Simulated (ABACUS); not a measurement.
**SiOs under changes of volume**

One of the cells (12.677 Å³/atom); the others are scaled copies at fixed shape and fractional positions:

```
Os Si
1.0
     2.93779    0.00000    0.00000
     0.00000    2.93779    0.00000
     0.00000    0.00000    2.93779
Os Si
1 1
Cartesian
  0.0000 0.0000 0.0000
  1.4689 1.4689 1.4689
```

The cell comes from a database or a generator and needn't be the stable form of this composition.

| Quantity | Value |
| --- | --- |
| Program | ABACUS 3.10.1 |
| Functional | PBE |
| Potentials or basis | PseudoDojo NC SR 0.4.1 PBE standard |
| Cutoff | 1361 eV |
| Density cutoff | 5442 eV |
| Basis | DZP LCAO (the cutoffs set its grid) |
| k mesh | 9 × 9 × 9 |
| Occupations | fermi-dirac, width 0.05 eV |
| Spin | no spin polarisation |

```tsv
volume (Å³/atom)	energy over the lowest point (meV/atom)	pressure (GPa)
11.917	96.28	30.6
12.170	54.69	22.2
12.424	25.63	14.7
12.677	7.80	8.0
12.931	0.00	2.1
13.185	?	?
13.438	9.82	-7.9
```

Question: What does the run at 13.185 Å³/atom give?

Answer: Energy over the lowest point 1.07 meV/atom; pressure -3.2 GPa.

Worked out: A Birch-Murnaghan fit of order 3 (a polynomial in V^(-2/3)) to the other rows has its minimum at 13.03 Å³/atom with B0 = V·E''(V) = 274 GPa and B' = 5.1. It gives 0.99 meV/atom at 13.185 Å³/atom, against the run's 1.07, and -dE/dV = -3.2 GPa, against -3.2.

Energies are extrapolated to zero smearing.

Caveats: the atomic orbitals were generated for these runs and aren't a published set; the basis of atomic orbitals isn't converged, which shifts pressures, moduli and gaps.

Timing: 7 timed runs behind this (PBE equation of state; inputs of 2 atoms) took 3.5 to 4.2 s of wall time each (median 3.9 s), on 4 MPI ranks of AMD EPYC 7B13 (Zen 3). Launch command: `OMP_NUM_THREADS=1 mpirun -np 4 abacus > log`. The hosts were shared, so the times are rough.
